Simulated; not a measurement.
MgTe:

```
Te Mg
1.0
     0.00000    2.97240    2.97240
     2.97240    0.00000    2.97240
     2.97240    2.97240    0.00000
Te Mg
1 1
Direct
  0.50000 0.50000 0.50000
  0.00000 0.00000 0.00000
```

The cell comes from a database or a generator and needn't be the stable form of this composition.

```yaml
Program: an electronic-structure code
Task: relaxation of cell and atoms
Functional: PBEsol
Dispersion: D4
Potentials_or_basis: built-in PAW
Cutoff: "420 eV (not typed: the program's choice for these potentials)"
k_mesh: 8 × 8 × 8
Occupations: fermi-dirac, width 0.05 eV
Spin: no spin polarisation
```

At the start: volume 26.26 Å³/atom.

Q: Where does the relaxation end?

A: It ends after 5 steps and the volume is 25.15 Å³/atom (-4.2 %); space group Fm-3m (No. 225, to 0.05 Å).

Step by step:
```
step  energy change (eV)  largest force (eV/Å)  volume (Å³)
   1              0.0000                0.0000        52.52
   2             -0.0134                0.0000        49.60
   3             -0.0150                0.0000        50.36
   4             -0.0151                0.0000        50.31
   5             -0.0148                0.0000        50.31
```

Final structure:
```yaml
crystal:
  lattice:
    - [0.00000, 2.93002, 2.93002]
    - [2.93002, 0.00000, 2.93002]
    - [2.93002, 2.93002, 0.00000]
  atoms:
    - { symbol: Te, position: [0.50000, 0.50000, 0.50000] }
    - { symbol: Mg, position: [0.00000, 0.00000, 0.00000] }
```

Caveat: the plane-wave basis is chosen anew once the cell has moved, so the energies of steps on either side of that aren't comparable; the PAW data sets come from PBE, with cores solved anew for the run's functional, which leaves a small shift of forces and pressure.

Run time: the PBEsol+D4 cell relaxation behind this (2 atoms in its input) took 2.5 s of wall time on 2 threads of Intel Xeon 6975P-C (Granite Rapids), with a peak memory of 0.4 GiB. Command: `dft run input.yaml --threads 2 --pin off --max-ram 5632MiB --backend cpu --events-out ev --progress --plain --runs-dir out`. The host was shared, and the program was a development build.
